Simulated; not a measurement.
## From ZrZn₂ to HfZn$_{2}$

```yaml
crystal:
  lattice:
    - [0.00000, 3.68182, 3.68182]
    - [3.68182, 0.00000, 3.68182]
    - [3.68182, 3.68182, 0.00000]
  atoms:
    - { symbol: Zr, position: [0.00000, 0.00000, 0.00000] }
    - { symbol: Zr, position: [0.25000, 0.25000, 0.25000] }
    - { symbol: Zn, position: [0.62500, 0.62500, 0.62500] }
    - { symbol: Zn, position: [0.12500, 0.62500, 0.62500] }
    - { symbol: Zn, position: [0.62500, 0.62500, 0.12500] }
    - { symbol: Zn, position: [0.62500, 0.12500, 0.62500] }
```

All energies were calculated with an electronic-structure code (PBE; 420 eV; 8×8×8 Γ-centred mesh; fermi-dirac occupations of width 0.100 eV). Spin: none. Single points at fixed atoms.

Now every Zr is replaced by Hf on the same fractional sites, and the cell goes from 16.64 to 16.16 Å³ an atom (a = 5.156 Å, b = 5.156 Å, c = 5.156 Å, α = 60.00°, β = 60.00°, γ = 60.00°; 8×8×8 Γ-centred mesh, fermi-dirac occupations of width 0.100 eV).

What changes?

The runs give:

```tsv
quantity	ZrZn₂	HfZn$_{2}$
pressure (GPa)	1.5	2.7
formation energy (eV/atom)	-0.289	-0.206
```

Mean Bader charges in e: Zr +1.01 becomes Hf +1.00; Zn -0.51 → -0.50. Hf is about as electronegative as Zr (Pauling 1.30 against 1.33), and the charges barely move. Neither shows a clear gap on its mesh.

Origins: ZrZn2, a database entry at a slightly scaled volume; HfZn2, a database entry at a slightly scaled volume.

Caveats: atoms and cells are not relaxed; pressure is positive in compression; a dash marks a value that doesn't apply or isn't given.

Of two timed runs behind this (inputs of 6 atoms), the shorter took 32 s of wall time and the longer 37 s, on one thread (processor not recorded). The program was a development build.
